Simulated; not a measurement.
LuNiC2:

```
CELL_PARAMETERS angstrom
3.44770 0.00000 0.00000
0.00000 2.22836 2.95700
0.00000 -2.22836 2.95700
ATOMIC_POSITIONS crystal
Lu 0.00000 0.99823 0.99823
Ni 0.50000 0.38891 0.38891
C 0.50000 0.54479 0.85307
C 0.50000 0.85307 0.54479
```

The cell is a database's computed one.

Base run:

```yaml
Program: an electronic-structure code
Functional: BLYP
Potentials_or_basis: built-in PAW
Cutoff: "420 eV (not typed: the program's choice for these potentials)"
k_mesh: 6 × 6 × 6
Occupations: fermi-dirac, width 0.05 eV
Spin: collinear spin, ferromagnetic start
Starting_moments: "[0.0, 1.0, 0.0, 0.0] μB"
```

Its results: band gap on the k mesh none (metal or under the smearing width); pressure 11.0 GPa; net moment 0.00 μB per cell; largest force 0.284 eV/Å.

Question: The run is repeated on the same cell with these changes: functional from BLYP to PBE. What comes out?

Answer: Band gap on the k mesh none (metal or under the smearing width); pressure 4.3 GPa; net moment 0.00 μB per cell; largest force 0.043 eV/Å.

PBE binds more tightly than BLYP, so the same cell stands under less pressure.

Caveats: spin-orbit coupling is left out, which moves the levels of the heavy elements; the starting moments weren't kept; the PAW data sets come from PBE, with cores solved anew for the run's functional, which leaves a small shift of forces and pressure (some runs).

Wall-clock times with 4 atoms in the input: BLYP band structure, 31 s; PBE band structure, 31 s. They ran on 2 threads of Arm Neoverse V2. Launch command: `dft run input.yaml --threads 2 --pin off --max-ram 5632MiB --backend cpu --events-out ev --progress --plain --runs-dir out`. Each time covers all that its run computed. The hosts were shared, and the program was a development build.
